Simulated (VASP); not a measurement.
A run of VASP 6.6.1:

The input INCAR:

```
  ALGO = Normal
  EDIFF = 1E-6
  ENCUT = 900
  GGA = PE
  ISIF = 2
  ISMEAR = -1
  LASPH = True
  LCHARG = False
  LMAXMIX = 4
  LREAL = False
  LWAVE = False
  NELM = 60
  PREC = Accurate
  SIGMA = 0.05
```

KPOINTS

```
k-points
0
Gamma
  7 7 7
```

File POSCAR:

```
NaTiO2
1.0
    1.5065914500      0.8698309792      5.3990454898
   -1.5065914500      0.8698309792      5.3990454898
    0.0000000000     -1.7396619584      5.3990454898
Ti Na O
1 1 2
Direct
    0.5000000000      0.5000000000      0.5000000000
    0.0000000000      0.0000000000      0.0000000000
    0.2361963900      0.2361963900      0.2361963900
    0.7638036100      0.7638036100      0.7638036100
```

File KPOINTS_OPT:

```
path GLB1,BZGX,QFP1Z,LP
15
line-mode
reciprocal
 0.0000000000  0.0000000000  0.0000000000  G
 0.5000000000  0.0000000000  0.0000000000  L

 0.5000000000  0.0000000000  0.0000000000  L
 0.5000000000  0.1839705871 -0.1839705871  B1

 0.8160294129  0.5000000000  0.1839705871  B
 0.5000000000  0.5000000000  0.5000000000  Z

 0.5000000000  0.5000000000  0.5000000000  Z
 0.0000000000  0.0000000000  0.0000000000  G

 0.0000000000  0.0000000000  0.0000000000  G
 0.3419852936  0.0000000000 -0.3419852936  X

 0.6580147064  0.3419852936  0.0000000000  Q
 0.5000000000  0.5000000000  0.0000000000  F

 0.5000000000  0.5000000000  0.0000000000  F
 0.6580147064  0.6580147064  0.1839705871  P1

 0.6580147064  0.6580147064  0.1839705871  P1
 0.5000000000  0.5000000000  0.5000000000  Z

 0.5000000000  0.0000000000  0.0000000000  L
 0.8160294129  0.3419852936  0.3419852936  P
```

Potentials or basis: VASP PAW PBE potentials, release 64 (Ti, Na, O).

Run with:

```console
$ cat potpaw_PBE.64/Ti/POTCAR potpaw_PBE.64/Na/POTCAR potpaw_PBE.64/O/POTCAR > POTCAR
$ mpirun -np 1 vasp_std > vasp.out
```

Hardware: 1 thread of Intel(R) Xeon(R) Platinum 8375C CPU @ 2.90GHz (Ice Lake), on a shared host.

Problem. How long does it take, and how much memory?

Solution. It took 6.6 min on 1 thread of Intel(R) Xeon(R) Platinum 8375C CPU @ 2.90GHz (Ice Lake), on a shared host, peak memory 0.47 GiB. Counts: scf iterations 51, k points 44.
